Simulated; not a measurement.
Simulated. Plane-wave DFT: an element X is put into a periodic supercell of the crystal below and the atoms relax. X is one of the candidates, and is told by the neutral defect's formation energy over the elements (uncorrected), its moments where the run had spin, and its relaxed neighbours, eight at most.

```
cell
1.0
     0.0000    2.1784    2.1784
     2.1784    0.0000    2.1784
     2.1784    2.1784    0.0000
Si C
1 1
Direct
  0.2500 0.2500 0.2500
  0.0000 0.0000 0.0000
```

| quantity | value |
| --- | --- |
| host atoms in supercell | 32 |
| functional | PBEsol |
| wave cutoff | 420 eV |
| k mesh | 2, 2, 2 |
| k shift | 0.5, 0.5, 0.5 mesh steps |
| gaussian smearing | 0.02 eV |
| start displacement | 0 angstrom |
| electrons started on | no chosen atoms |
| candidate elements | O, P, Cu, Nb, Ba, Pb |
| found formation energy | 4.905 eV |
| found largest move from host sites | 0.254 angstrom |

```csv
supercell vector,supercell times a (host cell vectors),supercell times b (host cell vectors),supercell times c (host cell vectors)
A,1,1,-3
B,-3,1,1
C,1,1,1
```

```
change element  change kind  change place a (host cell vectors)  change place b (host cell vectors)  change place c (host cell vectors)
             X        on Si                               -1.75                                1.25                                0.25
```

```csv
found neighbour element,found neighbour distance (angstrom)
C,2.141
C,2.141
C,2.141
C,2.141
```

Task: Which element is X?

Result: Pb.

Caveats: the atoms kept the symmetry of the start, so a distorted state could lie lower; the supercell is small.

Time and hardware: 4 timed runs behind this (inputs of 2 to 32 atoms) took 1.1 to 10 s of wall time each, on 8 threads of Arm Neoverse V1. Among them: PBEsol cell relaxation (2 atoms), 1.1 s; PBEsol single point (32 atoms), 1.9 s; PBEsol relaxation (32 atoms), 10 s. Launch command: `dft run input.yaml --threads 8 --pin off --max-ram 16384MiB --backend cpu --events-out ev --progress --plain --runs-dir out`. This isn't a like-for-like benchmark. The machines were shared, and the program was a development build.
